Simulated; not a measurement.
Input and command of a calculation (plane waves; scalar-relativistic PAW potentials unless the input names others):

```yaml
crystal:
  lattice:
    - [2.9623943546, 0.0, 0.0]
    - [0.0, 2.9623943546, 0.0]
    - [0.0, 0.0, 3.315236145]
  atoms:
    - { symbol: Ta, position: [0.5, 0.5, 0.5] }
    - { symbol: Ru, position: [0.0, 0.0, 0.0] }
basis:
  ecutwfc: 420
kpoints:
  mp_grid: { grid: [14, 14, 12] }
hamiltonian:
  xc: pbe
scf:
  occupations: { method: gaussian, width: 0.1 }
  mixing: { preconditioner: ldos }
output:
  forces: true
  eigenvalues: true
  stress: true
magnetization:
  spin_polarized: true
```

```bash
dft run input.yaml --threads 1 --pin off --max-ram 2560MiB --backend cpu --events-out ev --progress --plain --runs-dir out
```

Abridged log:
```
Basis set: ecut = 420 eV, 559 PW (Γ), exchange–correlation on 40×40×48 points (8 copies of the dense FFT grid, shifted against one another)
Bands: 22, of which v1, the nominal top of the filled ones, is band 15 counted from 1 (14 counted from 0)
Symmetry: 16 space group operations
k-points: 252 of 2352
SCF iter   1: F=—  HF=-15814.938080 eV  |F-HF|=—  |Δ(HF+E_count)|=         —  Δρ=1.20e-1 (↑1.20e-1 ↓1.20e-1) dr2=2.70e1  dr2_m=0.00e0  M=0.000 μB ∫|m|=0.000 μB  β_m=0.30  ethr=3.10e-3  ⟨swp⟩=5.1  Hψ=25186  notcnv=0  defer=7
SCF iter   2: F=—  HF=-15812.312714 eV  |F-HF|=—  |Δ(HF+E_count)|=    2.63e0  Δρ=6.58e-2 (↑6.58e-2 ↓6.58e-2) dr2=8.19e0  dr2_m=0.00e0  M=0.000 μB ∫|m|=0.000 μB  β_m=0.47  ethr=3.10e-3  ⟨swp⟩=2.1  Hψ=11987  notcnv=0  defer=592
SCF iter   3: F=—  HF=-15809.609841 eV  |F-HF|=—  |Δ(HF+E_count)|=    2.70e0  Δρ=5.89e-2 (↑5.89e-2 ↓5.39e-2) dr2=3.48e-1  dr2_m=7.94e-1  M=2.277 μB ∫|m|=2.277 μB  ethr=3.10e-3  ⟨swp⟩=2.7  Hψ=9613  notcnv=0  defer=591
Mixer restart at iter 3: flushing history
SCF iter   4: F=—  HF=-15811.042789 eV  |F-HF|=—  |Δ(HF+E_count)|=         —  Δρ=4.01e-2 (↑3.51e-2 ↓4.01e-2) dr2=8.26e-2  dr2_m=3.48e-1  M=0.719 μB ∫|m|=0.719 μB  β_m=0.47  ethr=1.20e-3  ⟨swp⟩=3.7  Hψ=24961  notcnv=0  defer=1017
SCF iter   5: F=—  HF=-15811.182574 eV  |F-HF|=—  |Δ(HF+E_count)|=   1.40e-1  Δρ=2.47e-2 (↑2.47e-2 ↓2.42e-2) dr2=2.22e-2  dr2_m=1.54e-1  M=0.524 μB ∫|m|=0.524 μB  β_m=0.74  ethr=2.85e-4  ⟨swp⟩=2.7  Hψ=20998  notcnv=0  defer=981
SCF iter   6: F=—  HF=-15811.314589 eV  |F-HF|=—  |Δ(HF+E_count)|=   1.32e-1  Δρ=8.94e-3 (↑4.76e-3 ↓8.94e-3) dr2=1.63e-2  dr2_m=1.03e-2  M=0.090 μB ∫|m|=0.098 μB  β_m=0.74  ethr=7.64e-5  ⟨swp⟩=2.3  Hψ=17381  notcnv=0  defer=981
SCF iter   7: F=—  HF=-15811.320165 eV  |F-HF|=—  |Δ(HF+E_count)|=   5.58e-3  Δρ=2.62e-3 (↑1.50e-3 ↓2.62e-3) dr2=9.81e-4  dr2_m=9.72e-4  M=0.024 μB ∫|m|=0.033 μB  β_m=0.87  ethr=5.61e-5  ⟨swp⟩=2.1  Hψ=15435  notcnv=0  defer=979
Mixer restart at iter 7: flushing history
SCF iter   8: F=—  HF=-15811.321380 eV  |F-HF|=—  |Δ(HF+E_count)|=         —  Δρ=2.37e-4 (↑2.37e-4 ↓2.37e-4) dr2=5.88e-5  dr2_m=0.00e0  M=0.000 μB ∫|m|=0.000 μB  β_m=0.87  ethr=3.38e-6  ⟨swp⟩=5.1  Hψ=18524  notcnv=0  defer=414
SCF iter   9: F=—  HF=-15811.321365 eV  |F-HF|=—  |Δ(HF+E_count)|=   1.55e-5  Δρ=9.62e-5 (↑9.62e-5 ↓9.62e-5) dr2=9.73e-6  dr2_m=0.00e0  M=0.000 μB ∫|m|=0.000 μB  β_m=0.76  ethr=2.03e-7  ⟨swp⟩=2.7  Hψ=11160  notcnv=0  defer=414
SCF iter  10: F=—  HF=-15811.321362 eV  |F-HF|=—  |Δ(HF+E_count)|=   2.40e-6  Δρ=1.29e-5 (↑1.29e-5 ↓1.29e-5) dr2=1.77e-7  dr2_m=0.00e0  M=0.000 μB ∫|m|=0.000 μB  β_m=0.72  ethr=3.36e-8  ⟨swp⟩=2.6  Hψ=8351  notcnv=0  defer=414
SCF iter  11: F=-15811.321362 eV  HF=-15811.321362 eV  |F-HF|=2.47e-9  |Δ(HF+E_count)|=   1.06e-8  Δρ=4.01e-6 (↑4.01e-6 ↓4.01e-6) dr2=6.42e-9  dr2_m=0.00e0  M=0.000 μB ∫|m|=0.000 μB  ethr=3.45e-10  ⟨swp⟩=8.1  Hψ=22230  notcnv=0
SCF 1 converged in 11 iterations: F = -15811.321362 eV  dr2 = 6.42e-9
SCF converged after 11 iterations
Magnetization: 0.0000 μB (14.5000 up, 14.5000 down)
Absolute magnetization: 0.0000 μB (∫|ρ↑−ρ↓|)
Spin contamination: 0.0000 ħ² per cell (⟨S²⟩ above its minimum at these occupations)
Per-site moments (μB) at R_I (Å): [(0.0, 1.10189149), (0.0, 1.10189149)]
Free energy (F): -15811.321362 eV
Harris-Foulkes:  -15811.321362 eV  (|F-HF|=2.47e-9)
Internal energy: -15811.314674 eV  (E = F + TS)
E sigma→0 (E₀):  -15811.318018 eV
Entropy (-TS):   -0.006689 eV (-3.344 meV/atom)
Fermi energy:    23.556382 eV
--- Forces (eV/Å), atoms counted from 1 ---
  atom   1  Ta     0.00000000     0.00000000     0.00000000
  atom   2  Ru     0.00000000     0.00000000     0.00000000
--- Stress (GPa, compression-positive) ---
       29.234156       0.000000       0.000000
        0.000000      29.234156       0.000000
        0.000000       0.000000      29.234200
  P = ⅓ Tr σ = 29.2342 GPa (292.342 kbar)
```

Apart from outputs, empty bands and the relaxation, which only the reference makes, the input differs from a reference run on usual settings in scf.mixing.preconditioner: not typed → "ldos"; magnetization: not typed → {"spin_polarized": true}. The reference, at the same geometry, ended its own course with pressure 29.23 GPa, largest force 0.000 eV/Å, no gap on the mesh. This run converged in 11 SCF iterations with an energy at zero smearing within 0.01 meV/atom of the reference's, pressure 29.23 GPa, largest force 0.000 eV/Å, no gap on the mesh.

It took 17 s on 1 thread of Arm Neoverse V1 (shared host), peak memory 0.5 GiB.